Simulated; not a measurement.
The following input was run with an electronic-structure code.

```yaml
crystal:
  lattice:
    - [3.4107075984, 0.0, 0.0]
    - [0.0, 7.8681751794, 0.0]
    - [0.0, 0.0, 25.7696682091]
  atoms:
    - { symbol: As, position: [0.0183333333, 0.0429977629, 0.2910398356] }
    - { symbol: As, position: [0.5183333333, 0.6508483219, 0.3059110014] }
    - { symbol: Nb, position: [0.5183333333, 0.3091352231, 0.3107992718] }
    - { symbol: Nb, position: [0.0183333333, 0.8077574043, 0.370246944] }
    - { symbol: As, position: [0.0183333333, 0.4660443055, 0.3751352144] }
    - { symbol: As, position: [0.5183333333, 0.0738948644, 0.3900063802] }
    - { symbol: As, position: [0.5183333333, 0.7486286387, 0.4505167277] }
    - { symbol: As, position: [0.0183333333, 0.3564791976, 0.4653878935] }
    - { symbol: Nb, position: [0.0183333333, 0.0147660988, 0.4702761639] }
    - { symbol: Nb, position: [0.5183333333, 0.51338828, 0.5297238361] }
    - { symbol: As, position: [0.5183333333, 0.1716751812, 0.5346121065] }
    - { symbol: As, position: [0.0183333333, 0.7795257402, 0.5494832723] }
    - { symbol: As, position: [0.0183333333, 0.4542595145, 0.6099936198] }
    - { symbol: As, position: [0.5183333333, 0.0621100734, 0.6248647856] }
    - { symbol: Nb, position: [0.5183333333, 0.7203969746, 0.629753056] }
    - { symbol: Nb, position: [0.0183333333, 0.2190191558, 0.6892007282] }
    - { symbol: As, position: [0.0183333333, 0.877306057, 0.6940889986] }
    - { symbol: As, position: [0.5183333333, 0.4851566159, 0.7089601644] }
basis:
  ecutwfc: 420
kpoints:
  mp_grid: { grid: [10, 5, 1] }
hamiltonian:
  xc: pbe
scf:
  occupations: { method: gaussian, width: 0.1 }
output:
  forces: true
  stress: true
  eigenvalues: true
efield:
  axis: 3
  dipole_correction: true
  ramp_width: 0.04
```

Run as
```bash
dft run input.yaml --threads 2 --pin off --max-ram 5120MiB --backend cpu --events-out ev --progress --plain --runs-dir out
```

Computed with DFT PBE, scalar-relativistic, plane waves, PAW.

From the run's log, abridged (final results; tables in files aren't shown):

```
SCF 1 converged in 9 iterations: F = -85591.861669 eV  dr2 = 2.64e-8
SCF converged after 9 iterations
Free energy (F): -85591.861669 eV
Harris-Foulkes:  -85591.861669 eV  (|F-HF|=2.91e-8)
Internal energy: -85591.804928 eV  (E = F + TS)
E sigma→0 (E₀):  -85591.833298 eV
Entropy (-TS):   -0.056741 eV (-3.152 meV/atom)
Fermi energy:    4.474445 eV
Dipole field:    D = 0.000003 V/Å  (p = 0.000013 e·Å, saw-weighted, corrected)
Work function:   Φ+ = 4.5664 eV   Φ− = 4.5665 eV
Levels:          The Fermi level and band energies are counted from a zero that moves with the ramp; work functions are not
--- Per-component energies (eV) ---
  E_band       = -5290.522946
  E_kinetic    = 3592.056110
  E_local      = -289626.357873  (includes V_loc(G=0)·N_el)
  E_nonlocal   = -7326.212870
  E_hartree    = 144078.966445
  E_xc         = -2000.329741
  E_vxc        = -2224.621155  (∫ρ·V_xc dr)
  E_paw        = -40464.650854  (= ΣΔE_a)
  E_vpaw       = 2136.625258  (= ΣTr[D̂ρ^β])
  E_aug_tail   = 0.000140  (compensation charges beyond the density's cutoff)
  E_efield     = 0.000000  (sawtooth field / dipole correction)
  E_vefield    = 0.000000  (∫n·V_field dr)
  E_ewald      = 106154.723714
  E_smearing   = -0.056741  (= −TS)
--- Forces (eV/Å), atoms counted from 1 ---
  atom   1  As     0.00000000     1.21117599     0.28628005
  atom   2  As     0.00000000    -0.31083472    -0.07198915
  atom   3  Nb     0.00000000    -0.97514544     0.71688225
  atom   4  Nb     0.00000000     0.05354354     0.04618246
  atom   5  As     0.00000000     0.02486354    -0.88195548
  atom   6  As     0.00000000    -0.00349091    -0.59029836
  atom   7  As     0.00000000     0.03921003     0.02934216
  atom   8  As     0.00000000    -0.06519703     0.38790747
  atom   9  Nb     0.00000000     0.02153693     0.19804303
  atom  10  Nb     0.00000000    -0.02153530    -0.19804249
  atom  11  As     0.00000000     0.06519534    -0.38790870
  atom  12  As     0.00000000    -0.03920863    -0.02934093
  atom  13  As     0.00000000     0.00348976     0.59029926
  atom  14  As     0.00000000    -0.02486550     0.88195455
  atom  15  Nb     0.00000000    -0.05353953    -0.04618591
  atom  16  Nb     0.00000000     0.97514533    -0.71688026
  atom  17  As     0.00000000     0.31083525     0.07198780
  atom  18  As     0.00000000    -1.21117769    -0.28627832
--- Stress (GPa, compression-positive) ---
       -2.005527       0.000000       0.000000
        0.000000      -2.152387      -0.217913
        0.000000      -0.217913      -0.396203
  P = ⅓ Tr σ = -1.5180 GPa (-15.180 kbar)
--- Band table (eV; the first three rows and the last of 18) ---
  k-point 0: bands = ["-50.6965", "-50.6965", "-50.4971", "-50.4965", "-50.4300", "-50.4300", "-31.1812", "-31.1792", "-31.1488", "-31.1460", "-31.1014", "-31.0995", "-31.0991", "-31.0683", "-31.0668", "-31.0626", "-31.0498", "-31.0496", "-31.0422", "-31.0369", "-31.0230", "-31.0174", "-30.9928", "-30.9888", "-30.9788", "-30.9701", "-30.8881", "-30.8880", "-30.8827", "-30.8827", "-30.8593", "-30.8593", "-30.8545", "-30.8544", "-30.8461", "-30.8461", "-30.8449", "-30.8446", "-30.8391", "-30.8391", "-30.8306", "-30.8226", "-30.8200", "-30.8200", "-30.8175", "-30.8172", "-30.8145", "-30.8145", "-30.7974", "-30.7968", "-30.7880", "-30.7868", "-30.7765", "-30.7748", "-30.7589", "-30.7589", "-30.7 ...
  k-point 1: bands = ["-50.6965", "-50.6965", "-50.4970", "-50.4966", "-50.4300", "-50.4300", "-31.1812", "-31.1792", "-31.1488", "-31.1460", "-31.1014", "-31.0995", "-31.0991", "-31.0683", "-31.0668", "-31.0626", "-31.0498", "-31.0496", "-31.0422", "-31.0369", "-31.0230", "-31.0174", "-30.9928", "-30.9888", "-30.9788", "-30.9701", "-30.8881", "-30.8880", "-30.8827", "-30.8827", "-30.8593", "-30.8593", "-30.8545", "-30.8544", "-30.8461", "-30.8461", "-30.8448", "-30.8446", "-30.8391", "-30.8391", "-30.8306", "-30.8225", "-30.8200", "-30.8200", "-30.8175", "-30.8172", "-30.8145", "-30.8145", "-30.7974", "-30.7968", "-30.7880", "-30.7868", "-30.7765", "-30.7748", "-30.7588", "-30.7588", "-30.7 ...
  k-point 2: bands = ["-50.6965", "-50.6965", "-50.4969", "-50.4967", "-50.4300", "-50.4300", "-31.1812", "-31.1792", "-31.1488", "-31.1460", "-31.1014", "-31.0995", "-31.0990", "-31.0683", "-31.0668", "-31.0626", "-31.0498", "-31.0496", "-31.0421", "-31.0369", "-31.0230", "-31.0174", "-30.9928", "-30.9888", "-30.9788", "-30.9701", "-30.8881", "-30.8880", "-30.8827", "-30.8827", "-30.8593", "-30.8593", "-30.8545", "-30.8544", "-30.8462", "-30.8462", "-30.8448", "-30.8446", "-30.8391", "-30.8391", "-30.8306", "-30.8225", "-30.8200", "-30.8200", "-30.8175", "-30.8172", "-30.8145", "-30.8145", "-30.7974", "-30.7968", "-30.7880", "-30.7868", "-30.7765", "-30.7748", "-30.7586", "-30.7586", "-30.7 ...
  k-point 17: bands = ["-50.6842", "-50.6842", "-50.4838", "-50.4838", "-50.4173", "-50.4173", "-31.1763", "-31.1763", "-31.1495", "-31.1495", "-31.1005", "-31.1005", "-31.0854", "-31.0854", "-31.0596", "-31.0596", "-31.0529", "-31.0529", "-31.0360", "-31.0360", "-31.0199", "-31.0199", "-30.9940", "-30.9940", "-30.9709", "-30.9709", "-30.8911", "-30.8911", "-30.8752", "-30.8752", "-30.8627", "-30.8627", "-30.8551", "-30.8551", "-30.8436", "-30.8436", "-30.8422", "-30.8422", "-30.8399", "-30.8399", "-30.8285", "-30.8285", "-30.8166", "-30.8166", "-30.8143", "-30.8143", "-30.8111", "-30.8111", "-30.8013", "-30.8012", "-30.7856", "-30.7856", "-30.7751", "-30.7751", "-30.7580", "-30.7580", "-30. ...
```

Self-consistency was reached.

It took 2.2 min on 2 threads of Arm Neoverse V2 (shared host), peak memory 2.2 GiB.